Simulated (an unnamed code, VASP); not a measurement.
TiH in VASP and in the unnamed code

The input POSCAR:

```
TiH
1.0
    2.9474928546      0.0000000000      0.0000000000
    0.0000000000      2.9474928546      0.0000000000
    0.0000000000      0.0000000000      4.5681404800
Ti H
2 2
Direct
    0.0000000000      0.5000000000      0.0000000000
    0.5000000000      0.0000000000      0.5000000000
    0.0000000000      0.0000000000      0.7500000000
    0.0000000000      0.0000000000      0.2500000000
```

Contents of INCAR.step1:

```
ALGO = Normal
EDIFF = 1E-5
ENCUT = 520
GGA = PE
ISIF = 2
ISMEAR = -1
LASPH = T
LCHARG = F
LREAL = F
LWAVE = T
NBANDS = 21
NELM = 60
PREC = Accurate
SIGMA = 0.05
```

The input INCAR.step2:

```
AEXX = 0.25
ALGO = Normal
EDIFF = 1E-6
ENCUT = 520
GGA = PE
HFSCREEN = 0.2
ISIF = 2
ISMEAR = -1
ISTART = 1
LASPH = T
LCHARG = F
LHFCALC = T
LREAL = F
LWAVE = F
NBANDS = 21
NELM = 60
PREC = Accurate
PRECFOCK = Fast
SIGMA = 0.05
```

Contents of KPOINTS:

```
k-points
0
Gamma
  5 5 3
```

Contents of input.yaml:

```yaml
crystal:
  lattice:
    - [2.9474928546, 0.0, 0.0]
    - [0.0, 2.9474928546, 0.0]
    - [0.0, 0.0, 4.56814048]
  atoms:
    - { symbol: Ti, position: [0.0, 0.5, 0.0] }
    - { symbol: Ti, position: [0.5, 0.0, 0.5] }
    - { symbol: H, position: [0.0, 0.0, 0.75] }
    - { symbol: H, position: [0.0, 0.0, 0.25] }
hamiltonian:
  xc: { exchange: pbe, correlation: pbe, exx: { coeff: 0.25, omega: 0.2 } }
  pseudopotentials: { kind: paw }
kpoints:
  mp_grid: { grid: [5, 5, 3] }
scf:
  occupations: { method: fermi_dirac, width: 0.05 }
output:
  forces: true
  stress: true
  eigenvalues: true
```

The cell comes from a database or a generator and needn't be the stable form of this composition.

Alike in both runs: task single point; functional HSE(alpha, omega); k mesh 5 × 5 × 3; occupations fermi-dirac, width 0.05 eV; no spin polarisation.

```csv
,VASP,unnamed code
version,VASP 6.6.1,unnamed code
potentials or method,"VASP PAW PBE potentials, release 64 (Ti_sv, H)",unnamed-code PAW
plane-wave cutoff (eV),520,420
valence electrons in the cell,26,26
```

|  | VASP | unnamed code | unnamed code less VASP |
| --- | --- | --- | --- |
| gap on the k mesh at the Fermi level (eV) | none | none | - |
| pressure (GPa) | -2.8 | -2.6 | +0.20 |
| largest component of the traceless stress (GPa) | 1.06 | 1.04 | -0.025 |

A gap of «none» marks a metal or a gap that the smearing closes.

Caveats: the k mesh is coarse (spacing up to 0.46 Å⁻¹), so the values aren't converged, least of all with exact exchange; the PAW data sets were made with another functional, which shifts forces and pressure a little (VASP); the PAW data sets come from PBE, with cores solved anew for the run's functional, which leaves a small shift of forces and pressure (unnamed code); the thresholds are loose for stress (unnamed code).

Cost of the runs:

- unnamed code: 7.6 s of wall time on 1 NVIDIA H100 GPU, with 2 threads of an AMD EPYC 7R13 (Zen 3).

Each time is that of a single run on a host shared with other jobs, which can slow it. A time includes anything else that the run computed. The unnamed code was a development build.
